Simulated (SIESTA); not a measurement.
MoW under changes of volume

One of the cells (16.148 Å³/atom); the others are scaled copies at fixed shape and fractional positions:

```
W Mo
1.0
     1.58974   -2.24910    0.00000
     1.58974    2.24910    0.00000
     0.00000    0.00000    4.51631
W Mo
1 1
Cartesian
  1.5897 0.0000 2.2582
  0.0000 0.0000 0.0000
```

The cell comes from a database or a generator and needn't be the stable form of this composition.

- Program: SIESTA 5.4.2
- Functional: PBEsol
- Potentials or basis: PseudoDojo 0.4 standard (PBEsol files)
- Basis: DZP (energy shift 0.003 Ry; two zetas on semicore shells)
- Grid cutoff: 800 Ry
- Energy shift: 0.003 Ry
- k mesh: 10 × 10 × 6
- Occupations: fermi-dirac, width 0.05 eV
- Spin: no spin polarisation

```tsv
volume (Å³/atom)	energy over the lowest point (meV/atom)	pressure (GPa)
14.881	?	?
15.198	15.29	11.4
15.515	0.00	4.3
16.148	8.05	-7.8
16.465	28.74	-12.9
16.781	58.91	-17.5
```

Q: What does the run at 14.881 Å³/atom give?

A: Energy over the lowest point 45.20 meV/atom; pressure 19.1 GPa.

Worked out: A Birch-Murnaghan fit of order 3 (a polynomial in V^(-2/3)) to the other rows has its minimum at 15.72 Å³/atom with B0 = V·E''(V) = 311 GPa and B' = 4.5 at fixed shape and positions, which overstates the stiffness. It gives 45.51 meV/atom at 14.881 Å³/atom, against the run's 45.20, and -dE/dV = 19.3 GPa, against 19.1.

Energies are extrapolated to zero smearing.

Caveats: short orbitals over semicore shells can move pressures by several GPa; the basis of atomic orbitals isn't converged, which shifts pressures, moduli and gaps.

Time and hardware: 6 timed runs behind this (PBEsol single point; inputs of 2 atoms) took 2.5 to 2.7 min of wall time each (median 2.6 min), on one thread of Intel Xeon Platinum 8175M (Skylake/Cascade Lake). Launch command of the longest: `siesta < MoW.fdf > MoW.out 2>&1`. The hosts were shared with other jobs.
